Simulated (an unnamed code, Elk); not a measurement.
# Density of states of ZnSe

```
Zn Se
1.0
     0.00000    2.83380    2.83380
     2.83380    0.00000    2.83380
     2.83380    2.83380    0.00000
Zn Se
1 1
Direct
  0.00000 0.00000 0.00000
  0.75000 0.75000 0.75000
```

Conventional cell: a = 5.668 Å, b = 5.668 Å, c = 5.668 Å, α = 90.00°, β = 90.00°, γ = 90.00°. Zn (atom 1) has 4 Se at 2.45 Å as nearest neighbours. Around Se (atom 2) lie 4 Zn at 2.45 Å.

The cell is COD entry 9008857, as deposited and not checked against the literature; nothing was relaxed.

Computed with DFT, TB-mBJ exchange potential with LDA correlation, all-electron APW+lo, Dirac cores, scalar-relativistic bands (Elk 11.2.3 with local patches).

Settings: a Γ-centred 7×7×7 k mesh, Fermi–Dirac smearing of 0.0272 eV, R·Kmax = 8 on the mean sphere radius, lmax = 10, no spin polarisation; the unnamed code's LAPW agrees with Elk's plain run of this crystal within 0.15 eV in the gap (where the two part, Elk's levels and gaps are left out).

States per eV and cell, averaged over 0.4 eV, from -12.9 to 6.9 eV, with energies (bin centres) from the valence-band top; empty bins are left out. The partial columns, the largest 5 alone, are parts inside the muffin-tin spheres by angular momentum, or the part between the spheres (interstitial), summed over atoms of an element.

```tsv
E (eV)	total	Zn d	interstitial	Se p	Se s	Zn s
-12.8	0.30	0.00	0.10	0.00	0.18	0.01
-12.4	1.62	0.03	0.51	0.00	1.03	0.04
-12.0	2.72	0.07	0.80	0.00	1.77	0.03
-11.7	0.55	0.02	0.16	0.00	0.36	0.00
-6.6	0.04	0.03	0.00	0.00	0.00	0.00
-6.3	9.42	8.41	0.66	0.29	0.00	0.02
-5.9	13.20	12.20	0.71	0.20	0.03	0.03
-5.5	3.28	3.11	0.13	0.01	0.02	0.01
-4.7	0.06	0.00	0.03	0.02	0.00	0.01
-4.3	1.14	0.08	0.55	0.32	0.01	0.16
-3.9	1.97	0.16	0.92	0.55	0.03	0.28
-3.6	0.75	0.09	0.33	0.21	0.02	0.09
-3.2	0.44	0.06	0.19	0.12	0.02	0.04
-2.8	0.64	0.06	0.30	0.21	0.01	0.03
-2.4	1.44	0.12	0.69	0.51	0.01	0.03
-2.0	1.83	0.13	0.85	0.70	0.01	0.03
-1.6	2.24	0.16	1.00	0.92	0.01	0.02
-1.2	2.24	0.17	0.95	0.97	0.01	0.02
-0.9	1.79	0.15	0.73	0.81	0.00	0.01
-0.5	0.84	0.08	0.32	0.40	0.00	0.00
-0.1	0.19	0.02	0.07	0.09	0.00	0.00
3.4	0.01	0.00	0.01	0.00	0.00	0.00
3.8	0.09	0.00	0.05	0.01	0.01	0.02
4.2	0.43	0.01	0.25	0.03	0.04	0.07
4.5	1.40	0.02	0.81	0.11	0.10	0.23
4.9	2.02	0.04	1.18	0.18	0.10	0.33
5.3	1.56	0.04	0.91	0.16	0.05	0.24
5.7	0.80	0.02	0.49	0.08	0.02	0.09
6.1	1.08	0.02	0.69	0.11	0.02	0.08
6.5	1.77	0.04	1.16	0.18	0.02	0.10
6.8	1.17	0.02	0.77	0.11	0.01	0.05
```

(1) Which of the resolved shells contributes most in the top eV of the valence band?

(2) Where is the centre of the filled Zn d states between -14 eV and the top of the filled states?

## Answers

(1) Se p, with 46 % of all states there; Zn d follows with 9 %.

(2) -5.81 eV from the valence-band top.

Wall-clock times with 2 atoms in the input: unnamed code, 39 s, on one thread (processor not recorded). The unnamed code was a development build.
